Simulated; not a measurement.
# Sb: the change of pressure and energy less free atoms with volume per atom

Results calculated with an electronic-structure code, not measured. Periodic Kohn-Sham DFT of a crystal at fixed atoms; pressure and stress are positive in compression; the energy is the free energy less that of spherical unpolarised free atoms; site moments are those in the method's own spheres, positive along +z.

Cell of the first row (space group P6_3/mmc, No. 194):
```
Sb
1.0
      3.3119     0.0000     0.0000
     -1.6559     2.8682     0.0000
      0.0000     0.0000     5.2396
Sb
2
Direct
  0.33333 0.66667 0.25000
  0.66667 0.33333 0.75000
```

Settings of every row: method all-electron LAPW; functional PBE; relativity scalar; k mesh 12x12x7; filling fermi-dirac; smearing width 0.03 eV; basis error target 0.5 meV/atom; nucleus gaussian.

Atom start moment: 0 on all atoms.

Limits: no spin-orbit coupling on heavy atoms.

```
row  volume per atom (Å³)  pressure (GPa)  energy less free atoms (eV/atom)
  1                24.886           7.209                           -3.7946
  2                25.541           5.011                           -3.8195
  3                26.196           3.051                           -3.8359
  4                26.851           1.311                           -3.8447
  5                27.505               ?                                 ?
```

Question: what pressure and energy less free atoms should row 5 give?

Worked fit of pressure. Take u = (V_r/V)^(2/3) − 1 with V_r = 25.869 Å³ an atom, which is twice the finite (Eulerian) strain; such expansions in the strain, on which the Birch-Murnaghan equation of state is built, carry the rest volume and the bulk modulus. The shown rows have u = 0.02616, 0.00854, -0.00834, -0.02453. Least squares give pressure = 4.0012 + 115.95 × u + 255.44 × u² GPa; a straight line predicts inner rows, each left out in turn, worse (root mean square 0.1 against 0.0021 GPa). The rows lie off it by 0.000, 0.001, -0.001, 0.000. The withheld row has u = -0.04006, so the fit gives 4.0012 + 115.95 × (-0.04006) + 255.44 × (-0.04006)² = -0.234 GPa.

The calculation gave -0.223 GPa. The fit lies 0.011 GPa (4.9 % of the value, 0.15 % of the column's range) below it; its largest miss of a shown row is 0.001 GPa. This row lies beyond the range of the fit.

Worked fit of energy less free atoms. Take u = (V_r/V)^(2/3) − 1 with V_r = 25.869 Å³ an atom, which is twice the finite (Eulerian) strain; such expansions in the strain, on which the Birch-Murnaghan equation of state is built, carry the rest volume and the bulk modulus. The shown rows have u = 0.02616, 0.00854, -0.00834, -0.02453. Least squares give energy less free atoms = −3.82871 + 0.9675 × u + 12.868 × u² eV/atom; a straight line predicts inner rows, each left out in turn, worse (root mean square 0.0052 against 2.7e-05 eV/atom). All shown rows lie on it to the printed digit. The withheld row has u = -0.04006, so the fit gives −3.82871 + 0.9675 × (-0.04006) + 12.868 × (-0.04006)² = -3.8468 eV/atom.

The calculation gave -3.8469 eV/atom. The fit lies 0.0001 eV/atom (0.19 % of the column's range) above it, one unit of the last digit. This row lies beyond the range of the fit.

Timing: 5 timed runs behind this (inputs of 2 atoms) needed 13 to 18 s of wall time each (median 13 s), on one thread (processor not recorded). The program was a development build.
